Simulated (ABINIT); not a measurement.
The system is PbO (Litharge).

```
Pb O
1.0
     3.99000    0.00000    0.00000
     0.00000    3.99000    0.00000
     0.00000    0.00000    5.01000
Pb O
2 2
Direct
  0.50000 0.00000 0.76000
  0.00000 0.50000 0.24000
  0.50000 0.50000 0.00000
  0.00000 0.00000 0.00000
```

Base run:

* Program: ABINIT 10.8.3 (patched build)
* Functional: LDA
* Potentials or basis: JTH PAW LDA v2.0
* Cutoff: 626 eV
* k mesh: 6 × 6 × 5
* Occupations: fermi-dirac, width 0.05 eV
* Spin: no spin polarisation

Its results: band gap on the k mesh 1.13 eV, indirect (least direct gap 2.05 eV); pressure -3.7 GPa; largest force 0.579 eV/Å.

Q: After a change of settings the same cell gave: band gap on the k mesh 1.89 eV, indirect (least direct gap 2.36 eV); pressure -3.7 GPa; largest force 0.533 eV/Å. Which change was it?
A. functional from LDA to PBEsol; potentials or basis from JTH PAW LDA v2.0 to JTH PAW PBE v2.0
B. potentials or basis from JTH PAW LDA v2.0 to JTH PAW LDA v2.0 sp; k mesh from 6 × 6 × 5 to 7 × 7 × 6; valence electrons from 40 to 20
C. k mesh from 6 × 6 × 5 to 3 × 3 × 2
D. functional from LDA to PBE; potentials or basis from JTH PAW LDA v2.0 to JTH PAW PBE v2.0

A: C.

Caveats: some runs use coarse meshes; spin-orbit coupling is left out, which as a rule narrows the gap of such compounds by several tenths of an eV; an odd mesh through Γ misses points on the zone boundary, where band edges often lie.

Not every run made on this cell is shown here.

Wall times with 4 atoms in the input: LDA single point (3 runs), 36 s to 4 min each; LDA band structure, 3.5 min; PBEsol single point, 4.9 min; PBE single point, 5.2 min. They ran on one thread of Intel Xeon at 2.7 GHz. Launch command: `abinit run.abi > log 2>&1`. Each time covers all that its run computed. The hosts were shared with other jobs.
